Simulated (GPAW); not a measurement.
Crystal: Pb.

```
Pb
1.0
     0.00000    2.47502    2.47502
     2.47502    0.00000    2.47502
     2.47502    2.47502    0.00000
Pb
1
Direct
  0.00000 0.00000 0.00000
```

| Item | Value |
| --- | --- |
| Program | GPAW 26.7.0 |
| Task | relaxation of cell and atoms |
| Functional | BLYP |
| Dispersion | D4 |
| Potentials or basis | PAW data sets generated in the run's folder for this functional |
| Cutoff | 600 eV |
| Basis | pw |
| k mesh | 9 × 9 × 9 |
| Occupations | fermi-dirac, width 0.05 eV |
| Spin | no spin polarisation |

At the start: pressure 1.5 GPa; volume 30.32 Å³/atom.

Question: How do energy, volume and symmetry change on relaxing?

Answer: Over 3 steps the energy falls by 4.9 meV/atom and the volume is 31.35 Å³/atom (+3.4 %); space group Fm-3m (No. 225, to 0.05 Å).

The path:
| step | energy change (eV) | largest force (eV/Å) | pressure (GPa) | volume (Å³) |
| --- | --- | --- | --- | --- |
| 1 | 0.0000 | 0.0000 | 1.54 | 30.32 |
| 2 | -0.0029 | 0.0000 | 0.95 | 30.70 |
| 3 | -0.0049 | 0.0000 | 0.04 | 31.35 |

Final structure:
```
CELL_PARAMETERS angstrom
0.00000 2.50278 2.50278
2.50278 0.00000 2.50278
2.50278 2.50278 0.00000
ATOMIC_POSITIONS crystal
Pb 0.00000 0.00000 0.00000
```

The cell as given is a measured one (30.32 Å³/atom); BLYP+D4 puts the equilibrium volume +3.4 % from it, thermal expansion not counted.

Caveat: the real-space grid changes only in steps as the cell moves; pairwise dispersion overbinds metals, which lowers pressure and volume.

Cost: the BLYP+D4 cell relaxation behind this took 25 s of wall time on one thread of Arm Neoverse V1. The host was shared, so the time is rough.
